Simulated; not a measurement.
# How far is PAW off for NaIn?

```
Na In
1.0
     0.00000    3.65796    3.65796
     3.65796    0.00000    3.65796
     3.65796    3.65796    0.00000
Na In
2 2
Direct
  0.00000 0.00000 0.00000
  0.25000 0.25000 0.25000
  0.50000 0.50000 0.50000
  0.75000 0.75000 0.75000
```

Atom numbers follow the list: Na1, Na2, In3, In4.

The cell is the one relaxed in the Materials Project (mp-20628), not relaxed further here; entries there can be hypothetical.

No spin–orbit coupling, which matters for the heavy atoms here.

All numbers are computed: DFT, r2SCAN, PAW with the program's default frozen-core files, scalar-relativistic; DFT, r2SCAN, all-electron PAW with datasets made for the crystal, scalar-relativistic; DFT, r2SCAN, all-electron LAPW, scalar-relativistic.

For PAW: a Γ-centred 9×9×9 k mesh, Fermi–Dirac smearing of 0.05 eV, cutoff 500 eV, no spin polarisation; the PAW files were made with PBE, and the program remakes their frozen cores for this functional. The crystal-made all-electron datasets (AE datasets) take a cutoff of 240 eV at this cell. LAPW targets a basis error of 1 meV/atom. The runs share mesh, smearing and spin set-up. Plane-wave (PAW) pressures include the program's estimate of the Pulay term.

Stress and pressure are positive in compression.

Levels count from the Fermi level.

| quantity | PAW | AE datasets | LAPW |
| --- | --- | --- | --- |
| pressure (GPa) | 0.13 | 0.12 | 0.12 |
| highest filled level at L (eV) | -0.307 | -0.306 | -0.306 |
| lowest empty level at L (eV) | 2.022 | 2.018 | 2.018 |
| highest filled level at X (eV) | -2.030 | -2.031 | -2.031 |
| lowest empty level at X (eV) | 0.004 | 0.004 | 0.004 |

PAW's pressure differs from the LAPW value by about 0.01 GPa or less.

Run times: 3 timed runs behind this (inputs of 4 atoms) took 43 to 66 s of wall time each, on one thread of Arm Neoverse V1. Launch command: `dft run input.yaml --threads 1 --pin off --max-ram 4096MiB --backend cpu --events-out ev --progress --plain --runs-dir out`. The hosts were shared, so the times are rough. The program was a development build.
